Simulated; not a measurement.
# Ti5Al2C3: convergence and cost

An exercise on one series of results from a longer session: the logs are not shown, and one member is left open.

Program: an electronic-structure code. Level of theory: DFT PBE, scalar-relativistic, plane waves, PAW. These are calculated values, not measurements.

4 further runs of the same task are left out: 3 for a known fault of the program, 1 set aside as unsound or not needed. Runs told in other sessions of the task aren't counted.

## Starting point

It takes space group R-3m (No. 166, trigonal). The conventional cell has a = 3.073 Å, b = 3.073 Å, c = 48.619 Å, α = 90.00°, β = 90.00°, γ = 120.00°. Around Ti (site symmetry -3m) lie 6 C at 2.20 Å. Around Ti (site symmetry 3m) lie 3 C at 2.07 Å. Ti (site symmetry 3m) has 3 C at 2.11 Å in its first shell of neighbours. Al (site symmetry 3m) has 6 Ti at 2.90 to 2.92 Å and 6 Al at 3.07 Å in its first shell of neighbours. C (site symmetry 3m) is surrounded by 6 Ti at 2.07 to 2.20 Å. C (site symmetry -3m) is surrounded by 6 Ti at 2.11 Å.

As a file:

```cif
data_structure
_symmetry_space_group_name_H-M 'R-3m:H'
_symmetry_Int_Tables_number 166
_cell_length_a 3.0731
_cell_length_b 3.0731
_cell_length_c 48.6188
_cell_angle_alpha 90.000
_cell_angle_beta 90.000
_cell_angle_gamma 120.000
_cell_volume 397.65
loop_
_atom_site_label
_atom_site_type_symbol
_atom_site_symmetry_multiplicity
_atom_site_Wyckoff_symbol
_atom_site_fract_x
_atom_site_fract_y
_atom_site_fract_z
_atom_site_occupancy
Ti1 Ti 3 b 0.66667 0.33333 0.83333 1
Ti2 Ti 6 c 0.00000 0.00000 0.78481 1
Ti3 Ti 6 c 0.00000 0.00000 0.69015 1
Al1 Al 6 c 0.66667 0.33333 0.92943 1
C1 C 6 c 0.00000 0.00000 0.86002 1
C2 C 3 a 0.00000 0.00000 0.00000 1
```

Source of the structure: the Materials Project (structure only). It is taken as it stands there.

## The base run, which the others are set against

Contents of input.yaml:

```yaml
crystal:
  lattice:
    - [1.5365681492, 0.8871380346, 16.2062720596]
    - [-1.5365681492, 0.8871380346, 16.2062720596]
    - [0.0, -1.7742760691, 16.2062720596]
  atoms:
    - { symbol: Ti, position: [0.5, 0.5, 0.5] }
    - { symbol: Ti, position: [0.784806, 0.784806, 0.784806] }
    - { symbol: Ti, position: [0.690151, 0.690151, 0.690151] }
    - { symbol: Ti, position: [0.309849, 0.309849, 0.309849] }
    - { symbol: Ti, position: [0.215194, 0.215194, 0.215194] }
    - { symbol: Al, position: [0.596098, 0.596098, 0.596098] }
    - { symbol: Al, position: [0.403902, 0.403902, 0.403902] }
    - { symbol: C, position: [0.860022, 0.860022, 0.860022] }
    - { symbol: C, position: [0.139978, 0.139978, 0.139978] }
    - { symbol: C, position: [0.0, 0.0, 0.0] }
basis:
  ecutwfc: 420
kpoints:
  mp_grid: { grid: [12, 12, 12] }
hamiltonian:
  xc: pbe
scf:
  occupations: { method: gaussian, width: 0.1 }
output:
  forces: true
  stress: true
  eigenvalues: true
  populations: true
```

Its results, from an earlier run: -1433.3698 eV/atom at zero smearing, pressure 0.36 GPa, largest force 0.172 eV/Å, no gap on the mesh, in 8 SCF cycles and 58 s.

The first run:

Contents of input.yaml:

```yaml
crystal:
  lattice:
    - [1.5365681492, 0.8871380346, 16.2062720596]
    - [-1.5365681492, 0.8871380346, 16.2062720596]
    - [0.0, -1.7742760691, 16.2062720596]
  atoms:
    - { symbol: Ti, position: [0.5, 0.5, 0.5] }
    - { symbol: Ti, position: [0.784806, 0.784806, 0.784806] }
    - { symbol: Ti, position: [0.690151, 0.690151, 0.690151] }
    - { symbol: Ti, position: [0.309849, 0.309849, 0.309849] }
    - { symbol: Ti, position: [0.215194, 0.215194, 0.215194] }
    - { symbol: Al, position: [0.596098, 0.596098, 0.596098] }
    - { symbol: Al, position: [0.403902, 0.403902, 0.403902] }
    - { symbol: C, position: [0.860022, 0.860022, 0.860022] }
    - { symbol: C, position: [0.139978, 0.139978, 0.139978] }
    - { symbol: C, position: [0.0, 0.0, 0.0] }
basis:
  ecutwfc: 150
kpoints:
  mp_grid: { grid: [12, 12, 12] }
hamiltonian:
  xc: pbe
scf:
  occupations: { method: gaussian, width: 0.1 }
output:
  forces: true
  stress: true
  eigenvalues: true
```

On the command line:

```bash
$ dft run input.yaml --threads 2 --pin off --max-ram 5120MiB --backend cpu --events-out ev --progress --plain --runs-dir out
```

Steps of the session up to this table: Plane-wave cutoff: 150 eV; Plane-wave cutoff: 200 eV; Plane-wave cutoff: 250 eV; Plane-wave cutoff set to 300 eV; Plane-wave cutoff set to 350 eV; Plane-wave cutoff set to 380 eV; Plane-wave cutoff set to 460 eV; Plane-wave cutoff: 520 eV; Plane-wave cutoff: 600 eV; Plane-wave cutoff: 700 eV; Plane-wave cutoff set to 850 eV.

One table of the session follows, with a row left open; its other results are not shown here.

| cutoff (eV) | ΔE (meV/atom) | pressure (GPa) | largest change of a force component (eV/Å) |
| --- | --- | --- | --- |
| 150 | 12861 | -1.91 | 1.999 |
| 200 | 3047 | 1.60 | 0.261 |
| 250 | 695 | -2.16 | 0.506 |
| 300 | 120 | 1.00 | 0.069 |
| 350 | 16.4 | 0.48 | 0.014 |
| 380 | ? | ? | ? |
| 420 | 2.04 | 0.36 | 0.001 |
| 460 | 1.04 | 0.35 | 0.000 |
| 520 | 0.54 | 0.34 | 0.000 |
| 600 | 0.29 | 0.34 | 0.000 |
| 700 | 0.08 | 0.33 | 0.000 |
| 850 | 0.00 | 0.33 | 0.000 |

Q: Estimate the row for cutoff (eV) = 380 from the others.

Worked estimate for «ΔE (meV/atom)». A straight line through the neighbours (350, 16.4) and (420, 2.04) gives 16.4 + (2.04 − 16.4) × (380 − 350) / (420 − 350) = 10.25; a parabola fitted to 4 rows on both sides gives -0.36.

As computed: ΔE (meV/atom): 5.63; pressure (GPa): 0.38; largest change of a force component (eV/Å): 0.003. In «ΔE (meV/atom)» the line misses by +4.62 and the parabola by -5.99. Between these rows the values bend or scatter more than so simple an estimate can follow.

Limits of these values: The settings are coarse, so take the values as rough. Warnings in the runs' records: cutoff below recommended.

Cost: 12 of the runs behind this (PBE single point; inputs of 10 atoms) took 16 s to 2.1 min of wall time each (median 39 s), on 2 threads of Arm Neoverse N1 or Intel Xeon at 2.7 GHz. The hosts were shared with other jobs. The program was a development build.
